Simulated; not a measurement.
# ZnIn2O4: the cost of one run

Computed with an electronic-structure code (DFT PBE, scalar-relativistic, plane waves, PAW, unless a step's input says otherwise).

## 1. The starting structure

It takes space group Fd-3m (No. 227, cubic). The conventional cell has a = 9.044 Å, b = 9.044 Å, c = 9.044 Å, α = 90.00°, β = 90.00°, γ = 90.00°. Around Zn (site symmetry -43m) lie 4 O at 2.05 Å. In (site symmetry -3m) is surrounded by 6 O at 2.21 Å. O (site symmetry 3m) is surrounded by 1 Zn at 2.05 Å and 3 In at 2.21 Å.

As a file:

```cif
data_structure
_symmetry_space_group_name_H-M 'P 1'
_symmetry_Int_Tables_number 1
_cell_length_a 6.3953
_cell_length_b 6.3953
_cell_length_c 6.3953
_cell_angle_alpha 60.000
_cell_angle_beta 60.000
_cell_angle_gamma 60.000
_cell_volume 184.96
loop_
_atom_site_label
_atom_site_type_symbol
_atom_site_fract_x
_atom_site_fract_y
_atom_site_fract_z
_atom_site_occupancy
Zn1 Zn 0.25000 0.25000 0.25000 1
Zn2 Zn 0.00000 0.00000 0.00000 1
In1 In 0.62500 0.62500 0.12500 1
In2 In 0.62500 0.12500 0.62500 1
In3 In 0.12500 0.62500 0.62500 1
In4 In 0.62500 0.62500 0.62500 1
O1 O 0.38112 0.38112 0.38112 1
O2 O 0.85664 0.38112 0.38112 1
O3 O 0.38112 0.85664 0.38112 1
O4 O 0.38112 0.38112 0.85664 1
O5 O 0.86888 0.86888 0.39336 1
O6 O 0.86888 0.39336 0.86888 1
O7 O 0.86888 0.86888 0.86888 1
O8 O 0.39336 0.86888 0.86888 1
```

It goes back to an entry of the Materials Project, which need not be the stable form.

It is the result of an earlier relaxation at this level (volume 13.21 Å³/atom; gap on the mesh: 1.19 eV).

## 2. Volume × 0.97

input.yaml reads:

```yaml
crystal:
  lattice:
    - [0.0, 4.4765002063, 4.4765002063]
    - [4.4765002063, 0.0, 4.4765002063]
    - [4.4765002063, 4.4765002063, 0.0]
  atoms:
    - { symbol: Zn, position: [0.25, 0.25, 0.25] }
    - { symbol: Zn, position: [0.0, 0.0, 0.0] }
    - { symbol: In, position: [0.625, 0.625, 0.125] }
    - { symbol: In, position: [0.625, 0.125, 0.625] }
    - { symbol: In, position: [0.125, 0.625, 0.625] }
    - { symbol: In, position: [0.625, 0.625, 0.625] }
    - { symbol: O, position: [0.3811189788, 0.3811189788, 0.3811189788] }
    - { symbol: O, position: [0.8566430636, 0.3811189788, 0.3811189788] }
    - { symbol: O, position: [0.3811189788, 0.8566430636, 0.3811189788] }
    - { symbol: O, position: [0.3811189788, 0.3811189788, 0.8566430636] }
    - { symbol: O, position: [0.8688810212, 0.8688810212, 0.3933569364] }
    - { symbol: O, position: [0.8688810212, 0.3933569364, 0.8688810212] }
    - { symbol: O, position: [0.8688810212, 0.8688810212, 0.8688810212] }
    - { symbol: O, position: [0.3933569364, 0.8688810212, 0.8688810212] }
basis:
  ecutwfc: 420
kpoints:
  mp_grid: { grid: [6, 6, 6] }
hamiltonian:
  xc: pbe
scf:
  occupations: { method: gaussian, width: 0.02 }
output:
  forces: true
  stress: true
  eigenvalues: true
  write_density: true
  write_potential: true
  elf: true
  volumetric_format: npy
relax:
  adjacent_minimum: "off"
  f_tol: 0.01
  max_steps: 30
```

Run with:

```console
> dft run input.yaml --threads 4 --pin off --max-ram 10240MiB --backend cpu --events-out ev --progress --plain --runs-dir out
```

Q: Estimate wall time and peak memory on 4 threads of AMD EPYC (Zen 3), shared host.

About 38 s, with a peak of 0.78 GiB.
